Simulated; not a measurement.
## SrCa: do energies and stresses tell the same story?

Method: DFT PBE, scalar-relativistic, plane waves, PAW.

Plane waves to 420 eV, a k mesh through Γ of 12×12×6 on the computed 2-atom cell and Gaussian smearing (0.10 eV); no spin polarisation.

Relaxed cell: P-6m2, a = 4.091 Å, b = 4.091 Å, c = 6.709 Å, α = 90.00°, β = 90.00°, γ = 120.00°, 2 atoms in the primitive cell. Whether it is the stable form of this composition wasn't checked.

Energies at zero smearing and pressures from the stress tensor, at volumes with shape and atoms relaxed:
| V (Å³/atom) | E − E(first) (meV/atom) | P (GPa) |
| --- | --- | --- |
| 42.790 | 0.00 | 2.138 |
| 44.248 | -16.64 | 1.511 |
| 45.707 | -27.95 | 0.952 |
| 47.166 | -34.46 | 0.452 |
| 48.625 | -36.63 | 0.007 |
| 50.083 | -34.94 | -0.389 |
| 51.542 | -29.81 | -0.738 |
| 53.487 | -18.34 | -1.140 |

**Question.** Check P = −dE/dV between neighbouring volumes, and get the bulk modulus from the pressures alone.

**Answer.** With 1 eV/Å³ = 160.2 GPa:
```csv
middle V (Å³/atom),−ΔE/ΔV (GPa),mean P (GPa)
43.519,1.828,1.824
44.978,1.243,1.232
46.437,0.715,0.702
47.895,0.239,0.229
49.354,-0.186,-0.191
50.813,-0.563,-0.564
52.515,-0.945,-0.939
```

The two differ by 0.012 GPa at most. The mean of two end pressures misses the average over a step by about ΔV² P″/12, up to 0.006 GPa here; with that taken off 0.017 GPa remains. Around V = 48.625 Å³/atom, the two neighbours give B = −V ΔP/ΔV = 48.625 × 0.841 / 2.917 = 14.0 GPa, against B0 = 14.0 GPa from the Birch–Murnaghan fit of the energies.

Wall time of the runs with 2 atoms in the input, where recorded: PBE cell relaxation, 10 s on 2 threads of Intel Xeon 6975P-C (Granite Rapids); PBE fixed-volume relaxation (7 runs), 12 to 17 s each on one thread (processor not recorded); PBE single point, 25 s on one thread (processor not recorded). Each time covers all that its run computed. Some hosts were shared, so the times are rough. The program was a development build.
